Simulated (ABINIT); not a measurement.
SiRu:

```
Ru Si
1.0
     2.91612    0.00000    0.00000
     0.00000    2.91612    0.00000
     0.00000    0.00000    2.91612
Ru Si
1 1
Direct
  0.00000 0.00000 0.00000
  0.50000 0.50000 0.50000
```

The cell comes from a database or a generator and needn't be the stable form of this composition.

* Program: ABINIT 10.8.3 (patched build)
* Task: relaxation of cell and atoms
* Functional: LDA-PZ
* Potentials or basis: JTH PAW LDA v2.0
* Cutoff: 408 eV
* k mesh: 7 × 7 × 7
* Occupations: fermi-dirac, width 0.05 eV
* Spin: no spin polarisation

At the start: pressure -4.7 GPa; volume 12.40 Å³/atom.

How do energy, volume and symmetry change on relaxing?

Over 4 steps the energy falls by 3.1 meV/atom and the volume is 12.19 Å³/atom (-1.7 %); space group Pm-3m (No. 221, to 0.05 Å).

The path:
```csv
step,energy change (eV),largest force (eV/Å),pressure (GPa),volume (Å³)
1,0.0000,0.0000,-4.71,24.80
2,-0.0061,0.0000,-0.79,24.44
3,-0.0063,0.0000,0.01,24.37
4,-0.0063,0.0000,0.00,24.37
```

Final structure:
```yaml
crystal:
  lattice:
    - [2.89939, 0.00000, 0.00000]
    - [0.00000, 2.89939, 0.00000]
    - [0.00000, 0.00000, 2.89939]
  atoms:
    - { symbol: Ru, position: [0.00000, 0.00000, 0.00000] }
    - { symbol: Si, position: [0.50000, 0.50000, 0.50000] }
```

The LDA-PZ cell relaxation behind this (2 atoms in its input) took 24 s of wall time on one thread of Arm Neoverse V1. Command: `abinit run.abi > log 2>&1`. The host was shared with other jobs, which can slow a run.
